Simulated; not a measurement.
**In2Ni3S2: the cell at several levels of theory**

An exercise on one series of results from a longer session: the logs are not shown, and one member is left open.

Code: an electronic-structure code. PAW datasets, plane waves, zero pressure. (Simulation; spin polarisation is off.)

6 further runs of the same task are left out: 6 set aside as unsound or not needed.

### The system as given

Space group R-3m (No. 166), trigonal; a = 5.378 Å, c = 13.482 Å in the conventional setting, 16.08 Å³ an atom. Around In lie 6 Ni at 2.69 Å and 2 S at 3.01 Å; around In lie 6 Ni at 2.73 Å; around Ni lie 2 S at 2.15 Å and 4 In at 2.69–2.73 Å; around S lie 3 Ni at 2.15 Å and 1 In at 3.01 Å.

Structure file:

```xyz
7
Lattice="2.6888 1.5524 4.4940 -2.6888 1.5524 4.4940 0.0000 -3.1048 4.4940" Properties=species:S:1:pos:R:3 pbc="T T T"
In    0.0000    0.0000    6.7411
In    0.0000    0.0000    0.0000
Ni    1.3444    0.7762    2.2470
Ni   -1.3444    0.7762    2.2470
Ni    0.0000   -1.5524    2.2470
S     0.0000    0.0000    9.7487
S     0.0000    0.0000    3.7335
```

Set-up of the first run:

The input, input.yaml:

```yaml
crystal:
  lattice:
    - [2.6888421947, 1.5524037649, 4.4940345138]
    - [-2.6888421947, 1.5524037649, 4.4940345138]
    - [0.0, -3.1048075299, 4.4940345138]
  atoms:
    - { symbol: In, position: [0.5, 0.5, 0.5] }
    - { symbol: In, position: [0.0, 0.0, 0.0] }
    - { symbol: Ni, position: [0.5, 0.0, 0.0] }
    - { symbol: Ni, position: [0.0, 0.5, 0.0] }
    - { symbol: Ni, position: [0.0, 0.0, 0.5] }
    - { symbol: S, position: [0.72308081, 0.72308081, 0.72308081] }
    - { symbol: S, position: [0.27691919, 0.27691919, 0.27691919] }
kpoints:
  mp_grid: { grid: [6, 6, 6] }
hamiltonian:
  xc: pbe
scf:
  occupations: { method: fermi_dirac, width: 0.02 }
relax:
  f_tol: 0.005
  cell: {}
```

The run is started by

```
dft run input.yaml --threads 4 --pin off --max-ram 9216MiB --backend cpu --events-out ev --progress --plain --runs-dir out
```

Among the steps run: PBE: cell and atoms; r2SCAN: cell and atoms; Relaxation with PBEsol; Relaxation with LDA.

One table of the session follows, with a row left open; its other results are not shown here.

```
 level  a (Å)   c (Å)  volume (Å³/atom)
   PBE  5.438  13.635            16.627
r2SCAN  5.375  13.483            16.067
PBEsol  5.320  13.371            15.606
   LDA      ?       ?                 ?
```

**Question.** Estimate the row for LDA.

**Answer.** a (Å): 5.263; c (Å): 13.212; volume (Å³/atom): 15.092. In the column «a (Å)» it is the lowest.

Caveats from the session: The calculation is for a static lattice, without the thermal expansion and zero-point motion that a measured cell holds.

Wall times with 7 atoms in the input: PBE relaxation, 14 s; LDA relaxation, 19 s; PBEsol relaxation, 22 s; r2SCAN relaxation, 34 s. They ran on 4 threads of Arm Neoverse V2. The times give a sense of scale, and aren't a controlled comparison. The hosts were shared, so the times are rough. The program was a development build.
